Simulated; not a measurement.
**HgSe: a tetragonal deformation path**

The task here is to estimate one member of a computed series from the others.

Program: an electronic-structure code. Level of theory: DFT LDA, scalar-relativistic, plane waves, PAW. These are calculated values, not measurements.

### The structure to begin with

It takes space group F-43m (No. 216, cubic). Conventional cell: a = 6.072 Å, b = 6.072 Å, c = 6.072 Å, α = 90.00°, β = 90.00°, γ = 90.00°. Hg (site symmetry -43m) has 4 Se at 2.63 Å as nearest neighbours. Around Se (site symmetry -43m) lie 4 Hg at 2.63 Å.

Coordinates:

```cif
data_structure
_symmetry_space_group_name_H-M 'F-43m'
_symmetry_Int_Tables_number 216
_cell_length_a 6.0720
_cell_length_b 6.0720
_cell_length_c 6.0720
_cell_angle_alpha 90.000
_cell_angle_beta 90.000
_cell_angle_gamma 90.000
_cell_volume 223.87
loop_
_atom_site_label
_atom_site_type_symbol
_atom_site_symmetry_multiplicity
_atom_site_Wyckoff_symbol
_atom_site_fract_x
_atom_site_fract_y
_atom_site_fract_z
_atom_site_occupancy
Hg1 Hg 4 a 0.00000 0.00000 0.00000 1
Se1 Se 4 c 0.25000 0.25000 0.25000 1
```

Source of the structure: the Crystallography Open Database.

Set-up of the first run:

input.yaml reads:

```yaml
crystal:
  lattice:
    - [0.0, 3.036, 3.036]
    - [3.036, 0.0, 3.036]
    - [3.036, 3.036, 0.0]
  atoms:
    - { symbol: Hg, position: [0.0, 0.0, 0.0] }
    - { symbol: Se, position: [0.75, 0.75, 0.75] }
basis:
  ecutwfc: 420
kpoints:
  mp_grid: { grid: [6, 6, 6] }
hamiltonian:
  xc: lda
scf:
  occupations: { method: gaussian, width: 0.1 }
output:
  forces: true
  stress: true
  eigenvalues: true
```

Command:

```sh
$ dft run input.yaml --threads 1 --pin off --max-ram 1228MiB --backend cpu --events-out ev --progress --plain --runs-dir out
```

Among the steps run: Quick check of gap, pressure and forces; Zero of the scan; Point ρ = 0.707; ρ = 1.414; Point ρ = 0.850; ρ = 1.200.

One of the session's tables, all rows but one given; the rest of the session is left out.

Collected from the runs (energy zero: the undisturbed cell):

| ρ | ΔE (meV/atom) | pressure (GPa) | gap on the mesh (eV) |
| --- | --- | --- | --- |
| 0.707 | 84.0 | -3.0 | 0.11 |
| 0.850 | ? | ? | ? |
| 1.000 | 0.0 | -0.3 | 0.00 |
| 1.200 | 38.7 | -1.1 | 0.00 |
| 1.414 | 169.6 | -2.7 | 0.00 |

**Question.** Estimate the row for ρ = 0.850.

Worked estimate for «ΔE (meV/atom)». A straight line through the neighbours (0.707, 84.0) and (1.000, 0.0) gives 84.0 + (0.0 − 84.0) × (0.850 − 0.707) / (1.000 − 0.707) = 43.0; a parabola fitted to 3 rows on both sides gives 22.1.

As computed: ΔE (meV/atom): 20.7; pressure (GPa): -0.9; gap on the mesh (eV): 0.06. In «ΔE (meV/atom)» the line misses by +22.3 and the parabola by +1.4.

Run times: 6 of the runs behind this (LDA single point; inputs of 2 atoms) needed 3 to 22 s of wall time each (median 20 s), on one thread of Arm Neoverse N1 (where recorded). Some hosts were shared, and the program was a development build.
